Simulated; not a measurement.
# MnNi: pressure against volume

The task here is to estimate one member of a computed series from the others.

Computed with an electronic-structure code (DFT PBE, scalar-relativistic, unless a step's input says otherwise).

### The structure to begin with

It takes space group Pm-3m (No. 221, cubic). Conventional cell: a = 2.980 Å, b = 2.980 Å, c = 2.980 Å, α = 90.00°, β = 90.00°, γ = 90.00°. Mn (site symmetry m-3m) has 8 Ni at 2.58 Å as nearest neighbours. Ni (site symmetry m-3m) has 8 Mn at 2.58 Å as nearest neighbours.

As a file:

```cif
data_structure
_symmetry_space_group_name_H-M 'Pm-3m'
_symmetry_Int_Tables_number 221
_cell_length_a 2.9800
_cell_length_b 2.9800
_cell_length_c 2.9800
_cell_angle_alpha 90.000
_cell_angle_beta 90.000
_cell_angle_gamma 90.000
_cell_volume 26.46
loop_
_atom_site_label
_atom_site_type_symbol
_atom_site_symmetry_multiplicity
_atom_site_Wyckoff_symbol
_atom_site_fract_x
_atom_site_fract_y
_atom_site_fract_z
_atom_site_occupancy
Mn1 Mn 1 a 0.00000 0.00000 0.00000 1
Ni1 Ni 1 b 0.50000 0.50000 0.50000 1
```

The file gives the conventional cell by its symmetry; the runs use the cell typed in the input.

The geometry is a database entry used as it stands. It may stem from high pressure or temperature, or be incomplete, so it serves as a test cell.

Atoms are numbered in the order of the input: Mn1, Ni2.

The first run:

input.yaml

```yaml
crystal:
  lattice:
    - [2.929481766, 0.0, 0.0]
    - [0.0, 2.929481766, 0.0]
    - [0.0, 0.0, 2.929481766]
  atoms:
    - { symbol: Mn, position: [0.0, 0.0, 0.0], spin: 4.0 }
    - { symbol: Ni, position: [0.5, 0.5, 0.5], spin: 1.5 }
magnetization:
  spin_polarized: true
kpoints:
  mp_grid: { grid: [14, 14, 14] }
scf:
  occupations: { method: fermi_dirac, width: 0.08 }
hamiltonian:
  xc: pbe
  pseudopotentials: { kind: all_electron, lapw: { basis_error: 0.0005 } }
output:
  forces: true
  stress: true
  eigenvalues: true
```

Steps of the session up to this table: Volume × 0.95, LAPW; Volume × 0.95, PAW; Volume × 0.95, crystal datasets; Volume × 0.975, LAPW; Volume × 0.975, PAW; Volume × 1.025, LAPW; Volume × 1.025, PAW; Volume × 1.05, LAPW; Volume × 1.05, PAW; Volume × 1.05, crystal datasets.

One table of the session follows, with a row left open; its other results are not shown here.

```
          method  volume (Å³/atom)  pressure (GPa)  moment Mn1 (μB)  moment Ni2 (μB)
            LAPW            12.570           -1.61             3.56             0.82
            LAPW            12.901           -5.02             3.61             0.82
            LAPW            13.232           -7.99             3.66             0.81
            LAPW            13.563          -10.55             3.70             0.80
            LAPW            13.893          -12.75             3.74             0.79
             PAW            12.570           -1.61             3.47             0.83
             PAW            12.901           -5.02             3.53             0.83
             PAW            13.232               ?                ?                ?
             PAW            13.563          -10.54             3.62             0.82
             PAW            13.893          -12.75             3.66             0.81
crystal datasets            12.570           -1.61             3.48             0.84
crystal datasets            13.232           -7.99             3.58             0.83
crystal datasets            13.893          -12.75             3.66             0.81
```

Estimate the missing values for PAW, 13.232.

As computed: pressure (GPa): -7.98; moment Mn1 (μB): 3.57; moment Ni2 (μB): 0.82. In the column «pressure (GPa)» it lies between crystal datasets, 13.232 (-7.99) and LAPW, 12.901 (-5.02).

To keep in mind: Warnings in the runs' records: crystal datasets made.

Run times: 13 timed runs behind this (inputs of 2 atoms) needed 13 to 84 s of wall time each (median 58 s), on one thread (processor not recorded). The program was a development build.
